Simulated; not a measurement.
Runs of the program on ScF3. The structure is cubic, space group Pm-3m (No. 221). The conventional cell has a = 4.012 Å, b = 4.012 Å, c = 4.012 Å, α = 90.00°, β = 90.00°, γ = 90.00°. Sc (site symmetry m-3m) has 6 F at 2.01 Å as nearest neighbours. F (site symmetry 4/mmm) has 2 Sc at 2.01 Å as nearest neighbours.

```csv
potentials or basis,cutoff (eV),basis error allowed,gap on the mesh (eV),pressure (GPa)
"all-electron LAPW, non-relativistic",355,0.002 eV/atom,6.24,(a)
"all-electron LAPW, scalar-relativistic",355,0.002 eV/atom,6.32,0.6
"all-electron LAPW, inner shells corrected to Dirac's equation",355,0.002 eV/atom,6.32,0.6
all-electron PAW datasets made for the crystal,400,-,6.32,0.6
```

Alike in all rows: task band structure; level PBEsol; no spin polarisation; cell as given; k mesh 7 × 7 × 7; smearing fermi-dirac 0.05 eV.

**Question.** Estimate the missing entries.

**Answer.** (a) 0.8.

A k mesh can miss the band edges.

The runs don't all hold the same shells in valence.

Cost: 4 timed runs behind this (PBEsol band structure; inputs of 4 atoms) needed 7 to 22 s of wall time each, on 2 threads of Arm Neoverse V2 or Intel Xeon at 2.5 GHz (Skylake/Cascade Lake). The hosts were shared, and the program was a development build.
